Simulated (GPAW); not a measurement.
A run of GPAW 26.7.0 is set up as follows.

File run.py:

```python
from ase.dft.bandgap import bandgap
from ase.io import read, write
from ase.units import GPa
from gpaw import GPAW, PW

atoms = read('POSCAR')

calc = GPAW(mode=PW(600),
            xc='RPBE',
            kpts={'size': (7, 7, 6), 'gamma': True},
            occupations={'name': 'methfessel-paxton', 'order': 0, 'width': 0.05},
            nbands=33,
            convergence={'density': 1e-05, 'energy': 1e-05},
            maxiter=150,
            txt='gpaw.txt')
atoms.calc = calc
energy = atoms.get_potential_energy()
forces = atoms.get_forces()
stress = atoms.get_stress()
calc.write('gs.gpw')
write('result.traj', atoms)
print(f'Energy: {energy:.6f} eV')
print('Forces (eV/A):')
print(forces.round(4))
print('Stress (GPa):', (stress / GPa).round(3))
print('Fermi level:', round(calc.get_fermi_level(), 4), 'eV')
print(f'Gap: {bandgap(calc)[0]:.4f} eV, direct: {bandgap(calc, direct=True)[0]:.4f} eV')
```

POSCAR

```
TiP
1.0
    4.2339101657      0.0000000000      0.0000000000
   -2.1169550828      3.6666737608      0.0000000000
    0.0000000000      0.0000000000      4.8709240000
Ti P
2 2
Direct
    0.3333333333      0.6666666667      0.2500000000
    0.6666666667      0.3333333333      0.7500000000
    0.6666666667      0.3333333333      0.2500000000
    0.3333333333      0.6666666667      0.7500000000
```

Potentials or basis: the program's PAW data sets (release 1.2.1) made for this functional, pw.

The run is started by

```sh
$ OMP_NUM_THREADS=1 python run.py
```

(1) Estimate the pressure.

(2) What does it give for the band gap on the k mesh?

Answers

(1) 2.5 GPa.

(2) none (metal or under the smearing width).

The RPBE single point behind this (4 atoms in its input) needed 62 s on one thread of Arm Neoverse V1. The host was shared, so the time is rough.
